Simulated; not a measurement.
Crystal: GdBi.

```
Bi Gd
1.0
     0.00000    3.19415    3.19415
     3.19415    0.00000    3.19415
     3.19415    3.19415    0.00000
Bi Gd
1 1
Direct
  0.50000 0.50000 0.50000
  0.00000 0.00000 0.00000
```

The cell is a database's computed one.

Base run:

| Quantity | Value |
| --- | --- |
| Program | unnamed code |
| Functional | PBEsol |
| Potentials or basis | built-in PAW |
| Cutoff | 420 eV (not typed: the program's choice for these potentials) |
| k mesh | 7 × 7 × 7 |
| Occupations | fermi-dirac, width 0.05 eV |
| Spin | no spin polarisation |

Its results: band gap on the k mesh none (metal or under the smearing width); pressure -1.8 GPa.

Task: The run is repeated on the same cell with these changes: spin from no spin polarisation to collinear spin, ferromagnetic start. What comes out?

Result: Band gap on the k mesh none (metal or under the smearing width); pressure -2.2 GPa; net moment 6.99 μB per cell; site moments Bi -0.04; Gd +6.95 μB.

Caveats: spin-orbit coupling is left out, which moves the levels of the heavy elements; without U or exact exchange the f levels are misplaced, which can close gaps and shift moments and volumes; the PAW data sets come from PBE, with cores solved anew for the run's functional, which leaves a small shift of forces and pressure.

Cost: of two timed runs behind this (PBEsol single point; inputs of 2 atoms), the shorter needed 1.8 s of wall time and the longer 3.9 s, on 2 threads of Arm Neoverse V1. Launch command: `dft run input.yaml --threads 2 --pin off --max-ram 5632MiB --backend cpu --events-out ev --progress --plain --runs-dir out`. The hosts were shared, so the times are rough. The program was a development build.
